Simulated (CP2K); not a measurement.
Crystal: MnSe.

```
CELL_PARAMETERS angstrom
3.86687 0.00000 0.00000
1.93344 3.34881 0.00000
1.93344 1.11627 3.15729
ATOMIC_POSITIONS crystal
Se 0.50000 0.50000 0.50000
Mn 0.00000 0.00000 0.00000
```

The cell is a database's computed one.

Program: CP2K 2026.2. Alike in all runs: task band structure; spin collinear, ferromagnetic start; cell as given; k mesh 8 × 8 × 8.

Question: Order these runs on this cell by their pressure, lowest first.
A. level LDA; potentials or basis GTH_POTENTIALS Se GTH-PADE-q6, Mn GTH-PADE-q15; TZVP-MOLOPT-PBE-GTH, TZVP-MOLOPT-SR-GTH basis; smearing fermi-dirac 0.01 eV; NGRIDS 4; bands added on the path 2; CUTOFF of the grids 500 Ry
B. level r2SCAN; potentials or basis POTENTIAL_UZH Se GTH-SCAN-q6, Mn GTH-SCAN-q15; TZVP-MOLOPT-SCAN-GTH, TZVP-MOLOPT-SR-GTH basis; smearing fermi-dirac 0.05 eV; NGRIDS 5; bands added on the path 4; CUTOFF of the grids 750 Ry
C. level PBEsol; potentials or basis POTENTIAL_UZH Se GTH-PBE-q6; GTH_POTENTIALS Mn GTH-PBE-q15; TZVP-MOLOPT-PBE-GTH, TZVP-MOLOPT-SR-GTH basis; smearing fermi-dirac 0.1 eV; NGRIDS 5; bands added on the path 6; CUTOFF of the grids 500 Ry

Answer: A (-8.5 GPa), C (-4.4 GPa), B (0.4 GPa).

Caveats: the basis of atomic orbitals isn't converged, which shifts pressures, moduli and gaps; a cell with one magnetic atom can't hold antiferromagnetic order, which such compounds often take; the potentials were made for another functional, which shifts forces and pressure (some runs).

Wall times with 2 atoms in the input: PBEsol band structure, 90 s; LDA band structure, 1.7 min; r2SCAN band structure, 3.3 min. They ran on one thread of Arm Neoverse N1. Launch command: `OMP_NUM_THREADS=1 cp2k.psmp -i mnse_bands.inp -o mnse_bands.out`. This isn't a like-for-like benchmark. The hosts were shared with other jobs.
